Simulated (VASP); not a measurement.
Here is a VASP 6.6.1 calculation.

File run.py:

```python
from ase.calculators.vasp import Vasp
from ase.dft.bandgap import bandgap
from ase.io import read

atoms = read('SiRu.xyz')
calc = Vasp(
    directory='calc',
    xc='pbe',
    pp='PBE',
    setups='recommended',
    prec='Accurate',
    encut=520,
    ediff=1e-06,
    ismear=0,
    sigma=0.05,
    lreal=False,
    lasph=True,
    nelm=60,
    algo='Normal',
    isif=2,
    lwave=False,
    lcharg=True,
    lmaxmix=4,
    ivdw=11,
    kpts=[9, 9, 9],
    gamma=True,
)
atoms.calc = calc

print('energy (eV):', atoms.get_potential_energy())
print('free energy (eV):', atoms.get_potential_energy(force_consistent=True))
efermi = calc.get_fermi_level()
print('Fermi level (eV):', efermi)
path = atoms.cell.bandpath(npoints=40, eps=1e-4)
print('path:', path.path)
calc.set(kpts=path.kpts, reciprocal=True, icharg=11, isym=0, lcharg=False)
calc.calculate(atoms)
print('gap on the path (eV):', bandgap(calc, efermi=efermi)[0])
print('direct gap on the path (eV):', bandgap(calc, efermi=efermi, direct=True)[0])
```

The input SiRu.xyz:

```xyz
2
Lattice="2.9161240700 0.0000000000 0.0000000000 0.0000000000 2.9161240700 0.0000000000 0.0000000000 0.0000000000 2.9161240700" Properties=species:S:1:pos:R:3 pbc="T T T"
Ru     0.1002301004     -0.0032573106      0.0301060649
Si     1.4667375041      1.4421866556      1.4854531884
```

Potentials or basis: VASP PAW PBE potentials, release 64 (Ru_pv, Si).

Command:

```console
$ python run.py
```

(1) What does it give for the dispersion energy per atom?

(2) What does it give for the band gap along the path?

Answers

(1) -0.431 eV.

(2) none (metal or under the smearing width).

Caveat: the log is that of the step along the path at fixed density, whose energy, stress, charges and moments have no meaning.

The PBE+D3 band structure behind this (2 atoms in its input) took 65 s on one MPI rank of AMD EPYC 9R45 (Zen 5). The host was shared, so the time is rough.
